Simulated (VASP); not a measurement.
**Zn23HO24 (a cell with a defect): relaxation of the atoms with PBE**

Zn23HO24 (a cell with a defect):

```
Zn O H
1.0
     3.28650   -5.69239    5.30039
     3.28650    5.69239    5.30039
    -6.57300    0.00000    5.30039
Zn O H
23 24 1
Cartesian
  -1.6238 -0.9458 13.2042
  -3.3565 1.9052 7.9777
  1.6266 -0.9708 7.9437
  3.2453 -3.7896 7.9294
  0.0587 1.8930 7.9792
  -3.2560 -3.7106 7.9577
  1.6404 -0.9521 13.2423
  -4.9115 -0.9676 7.9505
  3.3133 1.9063 7.9528
  -0.0337 -3.7241 7.9409
  1.6198 4.7262 7.9331
  -0.0433 -1.8660 10.5390
  -3.2757 3.8144 10.6026
  -1.6352 0.9441 10.6242
  3.2915 -1.8984 10.5730
  1.6492 0.9336 5.3005
  1.6382 0.9464 10.6140
  -1.6534 -4.7388 10.5977
  -3.2803 -1.8897 5.3596
  -3.2621 -1.8573 10.5652
  4.9186 0.9560 10.5965
  -1.6520 0.9150 5.2224
  -0.0120 -1.8954 5.3567
  0.0844 -1.9187 7.2844
  0.0274 -1.9334 12.6051
  -1.6513 0.9276 7.3072
  3.3029 -1.9028 7.3243
  -4.9573 0.9491 7.3126
  1.6622 0.9486 7.3084
  1.6401 0.9415 12.6210
  -0.0197 3.7559 7.2891
  -3.3715 -1.9081 7.2816
  -1.6208 0.9655 12.6500
  1.6151 -4.7660 7.3136
  3.2574 3.7961 7.3019
  -1.6494 -0.9086 10.0969
  4.9341 -0.9482 9.9457
  -3.2877 1.9104 9.9689
  1.6537 -0.9467 9.9686
  -0.0067 1.8829 4.6635
  0.0027 1.9037 9.9542
  -3.2939 -3.7891 9.9799
  -1.6400 4.7545 9.9438
  1.6236 -0.9425 4.6538
  3.2722 1.8943 9.9556
  0.0033 -3.8015 9.9736
  -1.6504 -0.9686 4.6332
  -1.6528 -0.0076 7.6302
```

```
Program             : VASP 6.6.1
Task                : relaxation of the atoms
Functional          : PBE
Potentials or basis : VASP PAW PBE potentials, release 64 (Zn, O, H)
Cutoff              : 450 eV
k mesh              : 2 × 2 × 2
Occupations         : gaussian, width 0.01 eV
Spin                : collinear spin, ferromagnetic start
Monkhorst-Pack mesh : yes
```

| Item | Value |
| --- | --- |
| Largest force after relaxing | 0.022 eV/Å |
| Net moment | 0.00 μB per cell |
| Valence electrons inside the program's atomic spheres | Zn 10.79, 10.80, 10.82, 10.81; O 5.00, 5.11, 5.01; H 0.70 |

Forces in eV/Å, atoms in the order of the input:
```
Zn  -0.001  0.000 -0.007
Zn   0.016 -0.013 -0.008
Zn  -0.007  0.002 -0.003
Zn   0.013 -0.006 -0.005
Zn  -0.006 -0.009 -0.004
Zn  -0.006 -0.007  0.000
Zn   0.000  0.006 -0.004
Zn  -0.004 -0.009 -0.003
Zn  -0.005 -0.003  0.007
Zn   0.002 -0.001 -0.008
Zn   0.004  0.007  0.000
Zn  -0.002 -0.005  0.012
Zn   0.001 -0.004 -0.005
Zn   0.007 -0.007  0.006
Zn  -0.001  0.000 -0.004
Zn  -0.001  0.003  0.003
Zn   0.002  0.014  0.002
Zn  -0.003  0.003 -0.003
Zn  -0.006  0.001  0.008
Zn   0.000 -0.003  0.011
Zn  -0.005  0.010 -0.006
Zn  -0.002  0.000  0.009
Zn  -0.001 -0.002  0.001
O   -0.017  0.002  0.011
O    0.005  0.005  0.008
O    0.014 -0.011 -0.003
O   -0.010 -0.003  0.001
O    0.006 -0.007 -0.005
O    0.003  0.007 -0.004
O   -0.006  0.000 -0.002
O    0.005  0.013  0.000
O    0.004  0.005  0.006
O    0.002 -0.003  0.005
O    0.003  0.003 -0.002
O    0.003  0.002 -0.003
O    0.002 -0.001  0.005
O    0.000  0.001 -0.002
O    0.002 -0.003 -0.002
O   -0.002  0.006 -0.004
O   -0.003  0.003 -0.010
O    0.004  0.002  0.003
O    0.000  0.004  0.004
O   -0.005  0.003 -0.001
O    0.002 -0.004  0.004
O   -0.001  0.002  0.005
O   -0.004 -0.003 -0.005
O    0.001  0.005 -0.003
H   -0.003 -0.005 -0.007
```

Final structure:
```
Zn O H
1.0
     3.28650   -5.69239    5.30039
     3.28650    5.69239    5.30039
    -6.57300    0.00000    5.30039
Zn O H
23 24 1
Direct
  0.83112 0.66497 0.99509
  0.16414 0.49884 0.84214
  0.66733 0.49678 0.33459
  0.99611 0.33038 0.16951
  0.33850 0.67105 0.49585
  0.66125 0.00940 0.83069
  0.99961 0.83235 0.66641
  0.33591 0.16593 0.99815
  0.50072 0.83560 0.16409
  0.82480 0.17057 0.50281
  0.16591 0.99618 0.33461
  0.82449 0.49669 0.66717
  0.16562 0.83570 0.99902
  0.50229 0.66814 0.83399
  0.99859 0.66509 0.33108
  0.33497 0.49898 0.16607
  0.66745 0.83370 0.50134
  0.99886 0.16638 0.83417
  0.33669 0.00472 0.66976
  0.66214 0.33586 0.99529
  0.83186 0.99980 0.16753
  0.16428 0.32502 0.49598
  0.50275 0.16978 0.33809
  0.63092 0.29385 0.44954
  0.96393 0.62428 0.78993
  0.29432 0.45727 0.62702
  0.79525 0.46098 0.12562
  0.12512 0.29185 0.96267
  0.46059 0.62723 0.29102
  0.79419 0.95958 0.62737
  0.12750 0.78731 0.46040
  0.45456 0.11935 0.79988
  0.62854 0.79815 0.95993
  0.96048 0.12322 0.29613
  0.29096 0.95784 0.12882
  0.63114 0.47153 0.80227
  0.95897 0.79240 0.12503
  0.29240 0.62801 0.96038
  0.79393 0.62762 0.45918
  0.12756 0.45833 0.29396
  0.45893 0.79336 0.62573
  0.79340 0.12776 0.96170
  0.12457 0.95980 0.79169
  0.45779 0.29222 0.12800
  0.62565 0.95842 0.29421
  0.96130 0.29348 0.62689
  0.29276 0.12260 0.45877
  0.39670 0.39537 0.64749
```

Levels at points of the mesh, in eV from the valence-band top:
Spin up:
```csv
k point,band 207,band 208,band 209,band 210,band 211,band 212,band 213,band 214,band 215,band 216
"(0.25, 0.25, 0.25)",-0.46,-0.36,-0.24,-0.12,0.00,1.86,3.65,3.73,3.83,4.47
```
Spin down:
| k point | band 207 | band 208 | band 209 | band 210 | band 211 | band 212 | band 213 | band 214 | band 215 | band 216 |
| --- | --- | --- | --- | --- | --- | --- | --- | --- | --- | --- |
| (0.25, 0.25, 0.25) | -0.46 | -0.36 | -0.24 | -0.12 | 0.00 | 1.86 | 3.65 | 3.73 | 3.83 | 4.47 |

Core levels (eV, on the scale of the bands):
| atom | levels |
| --- | --- |
| 1 Zn | 1s -9517.6, 2s -1151.1, 2p -996.8, 3s -122.7, 3p -76.9 |
| 2 Zn | 1s -9517.9, 2s -1151.4, 2p -997.0, 3s -123.0, 3p -77.2 |
| 3 Zn | 1s -9517.4, 2s -1150.9, 2p -996.6, 3s -122.5, 3p -76.7 |
| 4 Zn | 1s -9517.7, 2s -1151.2, 2p -996.9, 3s -122.8, 3p -77.0 |
| 5 Zn | 1s -9517.9, 2s -1151.4, 2p -997.1, 3s -123.0, 3p -77.2 |
| 6 Zn | 1s -9517.4, 2s -1150.9, 2p -996.6, 3s -122.5, 3p -76.7 |

Wall time 9.8 min on 1 × NVIDIA H100 80GB with 1 thread of AMD EPYC 7R13 Processor (Zen 3), on a shared host, peak memory 1.8 GiB.

Caveat: the cell is charged against a uniform background, so pressure and absolute levels hang on convention; the relaxation stopped at its first step, so nothing moved.
